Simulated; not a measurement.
# Ca2CuBr2O2: ladder of functionals with BLYP

Ca2CuBr2O2:

```
Br Cu Ca O
1.0
    -1.93750    1.93750    8.63199
     1.93750   -1.93750    8.63199
     1.93750    1.93750   -8.63199
Br Cu Ca O
2 1 2 2
Direct
  0.82930 0.82930 0.00000
  0.17070 0.17070 0.00000
  0.00000 0.00000 0.00000
  0.59030 0.59030 0.00000
  0.40970 0.40970 0.00000
  0.00000 0.50000 0.50000
  0.50000 0.00000 0.50000
```

```
Program             : unnamed code
Task                : ladder of functionals
Functional          : BLYP
Potentials or basis : built-in PAW
Cutoff              : 420 eV (not typed: the program's choice for these potentials)
k mesh              : 10 × 10 × 10
Occupations         : tetrahedron
Spin                : no spin polarisation
```

```json
{
  "Pressure": "4.5 GPa",
  "Largest force": "0.259 eV/Å",
  "Band gap on the k mesh": "none (metal or under the smearing width)"
}
```

Forces on the atoms (eV/Å):
```
Br   0.000  0.000 -0.259
Br   0.000  0.000  0.259
Cu   0.000  0.000  0.000
Ca   0.000  0.000  0.041
Ca   0.000  0.000 -0.041
O    0.000  0.000  0.000
O    0.000  0.000  0.000
```

Stress tensor (GPa, compression positive):
```
4.40 0.00 0.00
0.00 4.40 0.00
0.00 0.00 4.79
```

Levels at points of the mesh, in eV from the Fermi level:
| k point | band 31 | band 32 | band 33 | band 34 | band 35 | band 36 |
| --- | --- | --- | --- | --- | --- | --- |
| (0.00, 0.00, 0.00) | -1.77 | -1.69 | -1.62 | 3.19 | 3.40 | 3.70 |
| (0.00, 0.00, -0.50) | -0.96 | -0.96 | 2.04 | 3.84 | 4.23 | 5.07 |
| (0.00, -0.50, 0.00) | -1.27 | -1.03 | -0.27 | 3.47 | 4.29 | 4.54 |
| (-0.50, -0.50, -0.50) | -1.88 | -1.85 | -1.34 | 3.12 | 3.29 | 4.21 |

It took 12 s on 4 threads of Intel(R) Xeon(R) Platinum 8375C CPU @ 2.90GHz (Ice Lake) (shared host), peak memory 0.83 GiB.

Caveat: an odd number of electrons without spin polarisation forces a metal; a magnetic or distorted state may lie lower; the run has no spin polarisation; semilocal functionals often make such compounds metallic where correlation or magnetic order opens a gap, which also shifts bond lengths; the PAW data sets come from PBE, with cores solved anew for the run's functional, which leaves a small shift of forces and pressure; with tetrahedron occupations forces and stress needn't match the slope of the energy. With open d or f shells a metallic result of BLYP can be an artefact of self-interaction; +U or a hybrid may open a gap.
